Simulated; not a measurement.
A plane-wave DFT run (scalar-relativistic PAW potentials unless the input names others): input and command.

```yaml
crystal:
  lattice:
    - [2.5039917043, 0.0, 0.0]
    - [-1.2519958522, 2.1685204268, 0.0]
    - [0.0, 0.0, 6.6612]
  atoms:
    - { symbol: B, position: [0.3483094213, 0.6666666667, 0.25] }
    - { symbol: B, position: [0.6666729444, 0.3333333333, 0.75] }
    - { symbol: "N", position: [0.3333340471, 0.6666666667, 0.75] }
    - { symbol: "N", position: [0.6551032077, 0.3333333333, 0.25] }
basis:
  ecutwfc: 420
kpoints:
  mp_grid: { grid: [12, 12, 4] }
hamiltonian:
  xc: lda
scf:
  occupations: { method: gaussian, width: 0.05 }
  max_iter: 50
output:
  forces: true
  eigenvalues: true
  stress: true
total_charge: -6
```

```bash
dft run input.yaml --threads 2 --pin off --max-ram 5120MiB --backend cpu --events-out ev --progress --plain --runs-dir out
```

Abridged log:
```
Basis set: ecut = 420 eV, 713 PW (Γ)
Bands: 15, of which v1, the nominal top of the filled ones, is band 11 counted from 1 (10 counted from 0)
Symmetry: 2 space group operations
k-points: 222 of 576 (time reversal used)
SCF iter   1: F=—  HF=-1050.777726 eV  |F-HF|=—  |Δ(HF+E_count)|=         —  Δρ=6.12e-1  dr2=1.94e2  ethr=1.77e-3  ⟨swp⟩=6.1  Hψ=19507  notcnv=0
SCF iter   2: F=—  HF=-1004.886802 eV  |F-HF|=—  |Δ(HF+E_count)|=    4.59e1  Δρ=4.58e-1  dr2=5.61e1  ethr=1.77e-3  ⟨swp⟩=8.9  Hψ=20360  notcnv=0  defer=115
SCF iter   3: F=—  HF=-985.744568 eV  |F-HF|=—  |Δ(HF+E_count)|=    1.91e1  Δρ=3.64e-2  dr2=1.38e0  ethr=1.77e-3  ⟨swp⟩=6.7  Hψ=14622  notcnv=0  defer=73
SCF iter   4: F=—  HF=-985.651514 eV  |F-HF|=—  |Δ(HF+E_count)|=   9.31e-2  Δρ=1.70e-2  dr2=3.33e-1  ethr=1.77e-3  ⟨swp⟩=4.7  Hψ=7400  notcnv=0  defer=65
SCF iter   5: F=—  HF=-985.624762 eV  |F-HF|=—  |Δ(HF+E_count)|=   2.68e-2  Δρ=6.36e-3  dr2=8.25e-3  ethr=1.51e-3  ⟨swp⟩=2.9  Hψ=5306  notcnv=0  defer=50
SCF iter   6: F=—  HF=-985.625363 eV  |F-HF|=—  |Δ(HF+E_count)|=   6.02e-4  Δρ=8.50e-4  dr2=1.03e-4  ethr=3.75e-5  ⟨swp⟩=2.9  Hψ=6088  notcnv=0  defer=52
SCF iter   7: F=—  HF=-985.625358 eV  |F-HF|=—  |Δ(HF+E_count)|=   5.08e-6  Δρ=2.79e-4  dr2=8.82e-6  ethr=4.69e-7  ⟨swp⟩=2.7  Hψ=5978  notcnv=0  defer=39
SCF iter   8: F=—  HF=-985.625358 eV  |F-HF|=—  |Δ(HF+E_count)|=   2.49e-7  Δρ=4.79e-5  dr2=4.93e-7  ethr=4.01e-8  ⟨swp⟩=2.3  Hψ=5787  notcnv=0  defer=37
SCF iter   9: F=-985.625358 eV  HF=-985.625358 eV  |F-HF|=5.07e-9  |Δ(HF+E_count)|=   1.30e-7  Δρ=6.69e-6  dr2=9.41e-9  ethr=4.55e-10  ⟨swp⟩=9.2  Hψ=22788  notcnv=0
SCF 1 converged in 9 iterations: F = -985.625358 eV  dr2 = 9.41e-9
SCF converged after 9 iterations
Free energy (F): -985.625358 eV
Harris-Foulkes:  -985.625358 eV  (|F-HF|=5.07e-9)
Internal energy: -985.621985 eV  (E = F + TS)
E sigma→0 (E₀):  -985.623671 eV
Entropy (-TS):   -0.003373 eV (-0.843 meV/atom)
Fermi energy:    13.596731 eV
--- Forces (eV/Å), atoms counted from 1 ---
  atom   1  B     -1.82164724     0.17994105     0.00000000
  atom   2  B     -0.04611830     0.02618164     0.00000000
  atom   3  N      0.02687794    -0.02058140     0.00000000
  atom   4  N      1.84089604    -0.18553962     0.00000000
--- Stress (GPa, compression-positive) ---
       -6.281579      -7.711765       0.000000
       -7.711765     -13.308084       0.000000
        0.000000       0.000000      26.386161
  P = ⅓ Tr σ = 2.2655 GPa (22.655 kbar)
```

What should be changed?

The fault is a net charge on a solid that should be neutral, 6 electrons a cell too many, offset by a uniform background, so that energy and pressure hang on that convention (total_charge: not typed → -6, the first being the value of the sound run). Setting it back cures it. The run converged all the same, with a total energy on another zero, pressure 2.27 GPa (with the neutralising background of the charged cell), largest force 1.850 eV/Å, no gap on the mesh, so convergence alone doesn't show that an input is right. A reference run from the same start on usual settings converged with pressure -3.75 GPa, largest force 2.746 eV/Å, gap on the mesh 3.95 eV.

The run took 17 s on 2 threads of Intel(R) Xeon(R) Processor @ 2.50GHz (Skylake/Cascade Lake), with other jobs on the host, peak memory 0.41 GiB.